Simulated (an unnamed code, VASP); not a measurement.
This is a calculation of CuAu3 for the unnamed code.

The input input.yaml:

```yaml
crystal:
  lattice:
    - [3.98, 0.0, 0.0]
    - [0.0, 3.98, 0.0]
    - [0.0, 0.0, 3.98]
  atoms:
    - { symbol: Au, position: [0.5, 0.5, 0.0] }
    - { symbol: Au, position: [0.5, 0.0, 0.5] }
    - { symbol: Au, position: [0.0, 0.5, 0.5] }
    - { symbol: Cu, position: [0.0, 0.0, 0.0] }
kpoints:
  mp_grid: { grid: [7, 7, 7] }
scf:
  occupations: { method: fermi_dirac, width: 0.05 }
hamiltonian:
  xc: pbesol
  pseudopotentials: { kind: all_electron, lapw: { basis_error: 0.001 } }
output:
  forces: true
  stress: true
  eigenvalues: true
  populations: true
```

Potentials or basis: all-electron LAPW, scalar-relativistic.

Launch:

```bash
$ dft run input.yaml --threads 2 --pin off --max-ram 8192MiB --backend cpu --events-out ev --progress --plain --runs-dir out
```

Translate it to VASP 6.6.1. Potentials there: VASP PAW PBE potentials, release 64 (Au, Cu).

As run (the cutoff follows the program's own potentials):

INCAR

```
SYSTEM = CuAu3
PREC = Accurate
ENCUT = 520
EDIFF = 1E-6
ISMEAR = -1
SIGMA = 0.05
LREAL = .False.
LASPH = .True.
NELM = 100
ALGO = Normal
ISIF = 2
LWAVE = .False.
LCHARG = .True.
GGA = PS
LELF = .True.
LVHAR = .True.
NBANDS = 30
```

File KPOINTS:

```
regular mesh
0
Gamma
  7 7 7
  0 0 0
```

Contents of POSCAR:

```
CuAu3
1.0
    3.9800000000      0.0000000000      0.0000000000
    0.0000000000      3.9800000000      0.0000000000
    0.0000000000      0.0000000000      3.9800000000
Au Cu
3 1
Direct
    0.5000000000      0.5000000000      0.0000000000
    0.5000000000      0.0000000000      0.5000000000
    0.0000000000      0.5000000000      0.5000000000
    0.0000000000      0.0000000000      0.0000000000
```

Potentials or basis: VASP PAW PBE potentials, release 64 (Au, Cu).

The run is started by

```bash
$ cat potpaw_PBE.64/Au/POTCAR potpaw_PBE.64/Cu/POTCAR > POTCAR
$ mpirun -np 1 vasp_std > vasp.out
```

Both were run:

|  | VASP | unnamed code | unnamed code less VASP |
| --- | --- | --- | --- |
| gap on the k mesh at the Fermi level (eV) | none | none | - |
| pressure (GPa) | -1.1 | -1.0 | +0.14 |

A gap of «none» marks a metal or a gap that the smearing closes. The unnamed code ran all-electron here, so the differences hold the error of VASP's frozen core and of both bases.

Caveats: the PAW data sets were made with another functional, which shifts forces and pressure a little (VASP). Spin-orbit coupling is left out, which matters for the levels of Au.

Time and hardware:

- unnamed code: 22 s of wall time on 2 threads of an Intel Xeon Platinum 8259CL (Skylake/Cascade Lake), started by `dft run input.yaml --threads 2 --pin off --max-ram 8192MiB --backend cpu --events-out ev --progress --plain --runs-dir out`.

Each run was timed once on a shared host, so it is rough. A time includes anything else that the run computed. The unnamed code was a development build.
